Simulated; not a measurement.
# GaGeTe (R-3m): relaxation of cell and atoms with r2SCAN

Aim: the relaxation of cell and atoms of GaGeTe with r2SCAN.

Program: an electronic-structure code. These are calculated values, not measurements. Logs are shortened: lines on timing, memory, paths and dates and some standing lists are left out, and cuts for length are marked.

## 1. The crystal as given

It takes space group R-3m (No. 166, trigonal). The conventional cell has a = 4.072 Å, b = 4.072 Å, c = 36.015 Å, α = 90.00°, β = 90.00°, γ = 120.00°. Te (site symmetry 3m) is surrounded by 3 Ga at 2.67 Å. Around Ge (site symmetry 3m) lie 1 Ga at 2.44 Å and 3 Ge at 2.48 Å. Ga (site symmetry 3m) has 1 Ge at 2.44 Å and 3 Te at 2.67 Å as nearest neighbours.

The cell is a database's computed one.

## 2. Relaxation of cell and atoms, r2SCAN

Contents of input.yaml:

```yaml
crystal:
  lattice:
    - [2.0360825463, 1.1755328062, 12.0049082522]
    - [-2.0360825463, 1.1755328062, 12.0049082522]
    - [0.0, -2.3510656124, 12.0049082522]
  atoms:
    - { symbol: Te, position: [0.88636525, 0.88636525, 0.88636525] }
    - { symbol: Te, position: [0.11363475, 0.11363475, 0.11363475] }
    - { symbol: Ge, position: [0.67776313, 0.67776313, 0.67776313] }
    - { symbol: Ge, position: [0.32223687, 0.32223687, 0.32223687] }
    - { symbol: Ga, position: [0.74540703, 0.74540703, 0.74540703] }
    - { symbol: Ga, position: [0.25459297, 0.25459297, 0.25459297] }
hamiltonian:
  xc: r2scan
  pseudopotentials: { kind: paw }
kpoints:
  mp_grid: { grid: [8, 8, 8] }
scf:
  occupations: { method: fermi_dirac, width: 0.05 }
output:
  forces: true
  stress: true
  eigenvalues: true
relax:
  f_tol: 0.01
  max_steps: 40
  cell: { stress_tol: 0.05 }
```

Potentials or basis: built-in PAW.

Launch:

```console
$ dft run input.yaml --threads 2 --pin off --max-ram 5632MiB --backend cpu --events-out ev --progress --plain --runs-dir out
```

The log of the run:

```text
Warning: RAYON_NUM_THREADS=2 ignored (pool sized by the plan → 2); use --threads N
basis.fft_grid_basis auto: the FFT boxes are laid along the combinations [[1, 0, -1], [0, 1, -1], [0, 0, 1]] of the cell's own vectors, 4.072, 4.072 and 12.233 Å long. The dense box has 30×30×90 points. Along the cell's own vectors, as sized, it would have 90×90×90, 9.00 times as many. Of the 12 symmetry operations that the crystal satisfies within crystal.symmetry.tolerance (time reversal apart; of a slab, those that keep its plane) the dense box along the cell's own vectors carries 12, and the one as laid loses 8 of those. basis.fft_grid_basis: typed keeps the cell's own vectors: state it where this run's energies or levels are differenced outside the engine with another run's, or held beside a run that keeps those vectors.
Engine: dft, aarch64-unknown-linux-gnu
Pseudopotentials: kind: paw
Pseudopotential: Te, paw, valence charge 16, recommended cutoff 500 eV (meta_gga), Te.paw
Pseudopotential: Ge, paw, valence charge 14, recommended cutoff 500 eV (meta_gga), Ge.paw
Pseudopotential: Ga, paw, valence charge 13, recommended cutoff 500 eV (meta_gga), Ga.paw
Functional definition: r2SCAN
  parameter k0 = 0.174
  parameter k1 = 0.065
  parameter a1 = 4.9479
  exchange = r2scan_x(k0 = k0, k1 = k1, a1 = a1)
  correlation = r2scan_c
Crystal: 6 atoms, lattice volume = 172.401 Å³
Basis set: ecut = 500 eV, 4411 PW (Γ), FFT grids on a1−a3, a2−a3, a3, exchange–correlation on 120×120×360 points (64 copies of the dense FFT grid, shifted against one another)
Bands: 52, of which v1, the nominal top of the filled ones, is band 43 counted from 1 (42 counted from 0)
Symmetry: 12 space group operations
Space group: R-3m (ITA 166), of the structure as read, at distance tolerance 5.6e-5 Å
k-points: 65 of 512
Non-local potential: Te, projectors of the file, l = 0: 2, l = 1: 2, l = 2: 2, l = 3: 2
Non-local potential: Ge, projectors of the file, l = 0: 2, l = 1: 2, l = 2: 3, l = 3: 1
Non-local potential: Ga, projectors of the file, l = 0: 2, l = 1: 2, l = 2: 3, l = 3: 1
PAW form: soft (Blöchl's): semilocal exchange-correlation on the pseudo side does not see the compensation charge
PAW frozen core: Te, regenerated for the run's functional (the file was generated under x = pbe(κ = 0.804, μ = 0.2195149727645171), c = pbe(β = 0.06672455060314922))
PAW frozen core: Ge, regenerated for the run's functional (the file was generated under x = pbe(κ = 0.804, μ = 0.2195149727645171), c = pbe(β = 0.06672455060314922))
PAW frozen core: Ga, regenerated for the run's functional (the file was generated under x = pbe(κ = 0.804, μ = 0.2195149727645171), c = pbe(β = 0.06672455060314922))
PAW one-centre angular grid: Te, 590 points (default); XC on 160 Gauss nodes
PAW one-centre angular grid: Ge, 590 points (default); XC on 160 Gauss nodes
PAW one-centre angular grid: Ga, 590 points (default); XC on 160 Gauss nodes
Initial density: superposition of atomic densities (neutral atoms: chi_scale 0, normalization atom), corrected by the library's trained network
Initial wavefunctions: pseudopotential atomic-orbital guess
Functional: x = r2scan, c = r2scan; τ floored in thin density (d = 2e-4 eV/Å³)
SCF iter   1: F=—  HF=-30177.757207 eV  |F-HF|=—  |Δ(HF+E_count)|=         —  Δρ=6.76e-3  dr2=3.30e-2  dr2_τ=9.83e-3  ethr=1.77e-3  ⟨swp⟩=6.8  Hψ=12862  notcnv=0  defer=10
preconditioner: auto → Resta (q_TF=auto, 2.430 Å⁻¹)  ε∞=3.0  [insulator: Δε(μ)=0.597 eV  Ē_g=13.682 eV  σ=0.050 eV  W_gap=0.99  n_scr=44 (ndim 8)  ℏωp=19.2 eV  f_vac=0.117  D(μ)=0.00/eV (n_scr^D=0)  ε∞_Penn≈3.0]
SCF iter   2: F=—  HF=-30177.781117 eV  |F-HF|=—  |Δ(HF+E_count)|=   2.39e-2  Δρ=1.85e-3  dr2=5.71e-3  dr2_τ=1.08e-4  ethr=3.84e-5  ⟨swp⟩=2.2  Hψ=6507  notcnv=0  defer=144
SCF iter   3: F=—  HF=-30177.780414 eV  |F-HF|=—  |Δ(HF+E_count)|=   7.03e-4  Δρ=1.46e-3  dr2=2.01e-3  dr2_τ=1.77e-5  ethr=6.64e-6  ⟨swp⟩=2.0  Hψ=4686  notcnv=0  defer=144
SCF iter   4: F=—  HF=-30177.780645 eV  |F-HF|=—  |Δ(HF+E_count)|=   2.31e-4  Δρ=5.03e-4  dr2=4.77e-4  dr2_τ=4.54e-6  ethr=2.34e-6  ⟨swp⟩=3.0  Hψ=6344  notcnv=0  defer=144
SCF iter   5: F=—  HF=-30177.780580 eV  |F-HF|=—  |Δ(HF+E_count)|=   6.51e-5  Δρ=9.97e-5  dr2=1.23e-5  dr2_τ=2.56e-7  ethr=5.54e-7  ⟨swp⟩=2.0  Hψ=5377  notcnv=0  defer=144
SCF iter   6: F=—  HF=-30177.780633 eV  |F-HF|=—  |Δ(HF+E_count)|=   5.25e-5  Δρ=2.72e-5  dr2=2.45e-6  dr2_τ=1.73e-8  ethr=1.43e-8  ⟨swp⟩=2.0  Hψ=5381  notcnv=0  defer=144
SCF iter   7: F=—  HF=-30177.780634 eV  |F-HF|=—  |Δ(HF+E_count)|=   8.97e-7  Δρ=1.20e-5  dr2=4.15e-7  dr2_τ=2.98e-9  ethr=2.85e-9  ⟨swp⟩=2.0  Hψ=5381  notcnv=0  defer=144
SCF iter   8: F=-30177.780634 eV  HF=-30177.780634 eV  |F-HF|=1.46e-8  |Δ(HF+E_count)|=   2.47e-8  Δρ=3.56e-6  dr2=2.43e-8  dr2_τ=2.47e-10  ethr=1.16e-10  ⟨swp⟩=11.1  Hψ=15131  notcnv=0
SCF 1 converged in 8 iterations: F = -30177.780634 eV  dr2 = 2.43e-8
relax step   1: F+E_penalty+E_count = -30177.78063356 eV  Δ(F+E_penalty+E_count) = +0.000e0 eV  max|allowed force component| = 1.081e-2 eV/Å  Δτ_max = 0.0000 Å  P = -0.090 GPa  Ω = 172.401 Å³  (8 SCF iters, dr2 threshold 1.00e-7 eV, accepted)
Crystal: 6 atoms, lattice volume = 172.218 Å³
Initial density: handed on by an earlier stage of this run
Initial wavefunctions: those handed on with the density
iter 1 solved again at ethr=9.62e-8 eV; its pass at ethr=3.10e-3 eV (dr2=8.27e-5 eV) is discarded
[... 21 lines left out ...]
iter 1 solved again at ethr=3.94e-7 eV; its pass at ethr=3.10e-3 eV (dr2=3.39e-4 eV) is discarded
SCF iter   1: F=—  HF=-30177.780668 eV  |F-HF|=—  |Δ(HF+E_count)|=         —  Δρ=3.07e-6  dr2=1.24e-8  dr2_τ=1.88e-9  ethr=3.94e-7  ⟨swp⟩=3.0  Hψ=21236  notcnv=0
eigensolver tolerance schedule: the retry pair's looser diagonalisation over-reported the residual by 27391.06 of it (diagonalisation noise at an unbounded share of the residual, at the tolerance the schedule requests for it); recorded, not acted on — ethr = c·dr2/N_el stays at c = 1.0e-1
preconditioner: auto → Resta (q_TF=auto, 2.430 Å⁻¹)  ε∞=3.0  [insulator: Δε(μ)=0.603 eV  Ē_g=13.598 eV  σ=0.050 eV  W_gap=0.99  n_scr=44 (ndim 8)  ℏωp=19.2 eV  f_vac=0.115  D(μ)=0.00/eV (n_scr^D=0)  ε∞_Penn≈3.0]
SCF iter   2: F=—  HF=-30177.780719 eV  |F-HF|=—  |Δ(HF+E_count)|=   5.12e-5  Δρ=1.42e-6  dr2=4.33e-9  dr2_τ=2.46e-10  ethr=1.44e-11  ⟨swp⟩=3.7  Hψ=8507  notcnv=0
SCF iter   3: F=—  HF=-30177.780719 eV  |F-HF|=—  |Δ(HF+E_count)|=  6.44e-10  Δρ=7.49e-7  dr2=1.22e-9  dr2_τ=1.48e-11  ethr=5.03e-12  ⟨swp⟩=3.0  Hψ=6070  notcnv=0
SCF iter   4: F=—  HF=-30177.780719 eV  |F-HF|=—  |Δ(HF+E_count)|=  3.93e-10  Δρ=2.64e-7  dr2=3.51e-10  dr2_τ=4.16e-12  ethr=1.42e-12  ⟨swp⟩=2.0  Hψ=4871  notcnv=0
SCF iter   5: F=-30177.780719 eV  HF=-30177.780719 eV  |F-HF|=7.28e-12  |Δ(HF+E_count)|=  2.91e-11  Δρ=1.09e-7  dr2=4.01e-11  dr2_τ=8.56e-13  ethr=1.00e-12  ⟨swp⟩=4.6  Hψ=13671  notcnv=0
SCF 4 converged in 5 iterations: F = -30177.780719 eV  dr2 = 4.01e-11
relax step   4: F+E_penalty+E_count = -30177.78071884 eV  Δ(F+E_penalty+E_count) = +6.219e-5 eV  max|allowed force component| = 2.533e-3 eV/Å  Δτ_max = 0.0000 Å  P = +0.005 GPa  Ω = 172.142 Å³  stress off target by 1.10e-2 GPa  SCF on the basis re-selected at this cell (its energy is not comparable with the rows above)  (5 SCF iters)
basis re-selected at this cell: Δ(F+E_penalty+E_count) = +6.219e-5 eV, ΔP = -0.000 GPa vs the last step (what re-selecting the basis moved, of the pressure what is left beyond the Pulay correction that the steps carried, after the strain that the cell walked since its last selection, with what the two solves' SCF thresholds leave and, on support functions, any second-order correction that the steps lacked; it is no measure of the basis error at this ecutwfc). This SCF's stress stands 1.10e-2 GPa from its target on what of the cell is left free (relax.cell.stress_tol is 5.00e-2 GPa) and its largest allowed force component is 2.53e-3 eV/Å (relax.f_tol is 1.00e-2 eV/Å): within both
SCF converged after 5 iterations
Free energy (F): -30177.780719 eV
Harris-Foulkes:  -30177.780719 eV  (|F-HF|=7.28e-12)
Internal energy: -30177.780707 eV  (E = F + TS)
E sigma→0 (E₀):  -30177.780713 eV
Entropy (-TS):   -0.000012 eV (-0.002 meV/atom)
Fermi energy:    7.412162 eV
--- Per-component energies (eV) ---
  E_band       = -1103.636514
  E_kinetic    = 811.168445
  E_local      = -13414.683335  (includes V_loc(G=0)·N_el)
  E_nonlocal   = 1072.052445
  E_hartree    = 6579.637763
  E_xc         = -492.214799
  E_vxc        = -476.683972  (∫ρ·V_xc dr)
  E_paw        = -17447.880566  (= ΣΔE_a)
  E_vpaw       = -2282.375592  (= ΣTr[D̂ρ^β])
  E_aug_tail   = -0.000134  (compensation charges beyond the density's cutoff)
  E_vtau       = 27.610121  (kinetic-family band-sum trace: ∫τ·v_τ [+ j·A + Jᵃ·Aᵃ] dr)
  E_ewald      = -7282.952567
  E_core_change = -2.907960  (= ΣΔE_core)
  E_smearing   = -0.000012  (= −TS)
  E_closure    = -0.000000  (closes the sum)
  Σ components = -30177.780719   (vs F -30177.780719, Δ=0.00e0)
--- Forces (eV/Å), atoms counted from 1 ---
  atom   1  Te     0.00000000    -0.00000000     0.00173033
  atom   2  Te    -0.00000000     0.00000000    -0.00173033
  atom   3  Ge     0.00000000     0.00000000     0.00253300
  atom   4  Ge    -0.00000000    -0.00000000    -0.00253300
  atom   5  Ga    -0.00000000    -0.00000000     0.00042833
  atom   6  Ga    -0.00000000     0.00000000    -0.00042833
  max |Σ_I F_I| component: 2.89e-19 eV/Å
--- Stress (GPa, compression-positive) ---
        0.010955       0.000000      -0.000000
        0.000000       0.010955      -0.000000
       -0.000000      -0.000000      -0.008134
  P = ⅓ Tr σ = 0.0046 GPa (0.046 kbar)
--- Band table (eV; the first three rows and the last of 65) ---
  k-point 0: bands = ["-30.7180", "-30.7180", "-30.7180", "-30.7180", "-30.6567", "-30.6567", "-30.6564", "-30.6564", "-30.6347", "-30.6345", "-18.0877", "-18.0877", "-18.0194", "-18.0194", "-17.9719", "-17.9435", "-17.8535", "-17.8535", "-17.8317", "-17.8317", "-8.5994", "-8.5994", "-8.5992", "-8.5992", "-8.5855", "-8.5749", "-8.5297", "-8.5297", "-8.5294", "-8.5294", "-5.9919", "-5.7883", "-4.7450", "0.1041", "1.6157", "4.4560", "5.7958", "5.7958", "5.9527", "5.9527", "6.1620", "6.4689", "6.4689", "7.8688", "8.7579", "9.1126", "10.0181", "10.0181", "11.0481", "11.0481", "11.4505", "11.4505"]
  k-point 1: bands = ["-30.7180", "-30.7180", "-30.7174", "-30.7174", "-30.6569", "-30.6567", "-30.6566", "-30.6564", "-30.6344", "-30.6342", "-18.0930", "-18.0901", "-18.0143", "-18.0096", "-17.9753", "-17.9396", "-17.8646", "-17.8626", "-17.8258", "-17.8232", "-8.6125", "-8.6116", "-8.5962", "-8.5960", "-8.5785", "-8.5695", "-8.5329", "-8.5326", "-8.5301", "-8.5297", "-5.8310", "-5.6351", "-4.5808", "0.1089", "1.6755", "3.9522", "4.6328", "4.7863", "5.4907", "5.6141", "5.6577", "6.2174", "6.3857", "8.8533", "9.2467", "9.6595", "9.9606", "10.4018", "11.0859", "11.3893", "11.3961", "12.0871"]
  k-point 2: bands = ["-30.7180", "-30.7179", "-30.7160", "-30.7160", "-30.6573", "-30.6571", "-30.6568", "-30.6565", "-30.6336", "-30.6334", "-18.1015", "-18.0907", "-18.0118", "-17.9898", "-17.9847", "-17.9250", "-17.8819", "-17.8720", "-17.8237", "-17.8128", "-8.6366", "-8.6358", "-8.5887", "-8.5885", "-8.5693", "-8.5619", "-8.5389", "-8.5385", "-8.5307", "-8.5303", "-5.3821", "-5.2133", "-4.1084", "-0.0764", "1.5097", "2.4002", "3.4299", "3.5677", "4.9272", "5.0927", "5.1994", "5.7143", "6.1833", "8.5329", "8.9028", "9.4244", "10.1052", "10.9183", "11.6317", "12.1199", "12.1626", "12.9203"]
  k-point 64: bands = ["-30.7180", "-30.7180", "-30.7180", "-30.7180", "-30.6567", "-30.6567", "-30.6564", "-30.6564", "-30.6347", "-30.6345", "-18.0877", "-18.0877", "-18.0194", "-18.0194", "-17.9719", "-17.9435", "-17.8535", "-17.8535", "-17.8316", "-17.8316", "-8.5993", "-8.5993", "-8.5992", "-8.5992", "-8.5855", "-8.5749", "-8.5297", "-8.5297", "-8.5294", "-8.5294", "-5.9067", "-5.8921", "-4.7170", "-0.0616", "2.1354", "3.6349", "5.8546", "5.8546", "5.8788", "5.8788", "6.4859", "6.4859", "7.1270", "7.7303", "8.3641", "9.0999", "10.0297", "10.0297", "10.9838", "10.9838", "11.4918", "11.4918"]
--- Relaxed structure (3 steps of the walk, 3 accepted, 1 SCFs on fresh bases) ---
  F+E_penalty+E_count = -30177.78071884 eV   max|allowed force component| = 2.533e-3 eV/Å   (the final SCF, on the basis selected at the relaxed cell)
  cell:  # Å, volume = 172.1424 Å³
    - [2.0348426939567084, 1.1748169771144508, 12.001503730240067]
    - [-2.0348426939567084, 1.1748169771144508, 12.001503730240067]
    - [-1.0855869985163182e-33, -2.3496339542289015, 12.001503730240067]
  atoms:
    - { symbol: Te, position: [0.8864076749437877, 0.8864076749437877, 0.8864076749437877] }
    - { symbol: Te, position: [0.11359232505621213, 0.11359232505621213, 0.11359232505621213] }
    - { symbol: Ge, position: [0.6777439964153822, 0.6777439964153822, 0.6777439964153822] }
    - { symbol: Ge, position: [0.3222560035846179, 0.3222560035846179, 0.3222560035846179] }
    - { symbol: Ga, position: [0.7453591400699412, 0.7453591400699412, 0.7453591400699412] }
    - { symbol: Ga, position: [0.2546408599300587, 0.2546408599300587, 0.2546408599300587] }
```

It took 2.3 min on 2 threads of Arm Neoverse V2, shared host; peak memory 1.1 GiB.

Results:

* Free energy: -30177.7807 eV
* Relaxed volume: 28.69 Å³/atom
* Relaxed cell: a = 12.229 Å, b = 12.229 Å, c = 12.229 Å, α = 19.16°, β = 19.16°, γ = 19.16°
* Space group after relaxing (to 0.05 Å): R-3m (No. 166)
* Energy gained by relaxing: 0.0 meV/atom
* Ionic steps: 4
* Pressure after relaxing: 0.0 GPa
* Band gap on the k mesh: 0.60 eV, direct

Forces in eV/Å, atoms in the order of the input:
```
Te   0.000  0.000  0.002
Te   0.000  0.000 -0.002
Ge   0.000  0.000  0.003
Ge   0.000  0.000 -0.003
Ga   0.000  0.000  0.000
Ga   0.000  0.000  0.000
```

Final structure:
```xyz
6
Lattice="2.0348 1.1748 12.0015 -2.0348 1.1748 12.0015 0.0000 -2.3496 12.0015" Properties=species:S:1:pos:R:3 pbc="T T T"
Te    0.0000    0.0000   31.9147
Te    0.0000    0.0000    4.0898
Ge    0.0000    0.0000   24.4018
Ge    0.0000    0.0000   11.6027
Ga    0.0000    0.0000   26.8363
Ga    0.0000    0.0000    9.1682
```

Caveat: the plane-wave basis is chosen anew once the cell has moved, so the energies of steps on either side of that aren't comparable; spin-orbit coupling is left out, which moves the levels of the heavy elements; the PAW data sets come from PBE, with cores solved anew for the run's functional, which leaves a small shift of forces and pressure. A k mesh can miss the band edges.
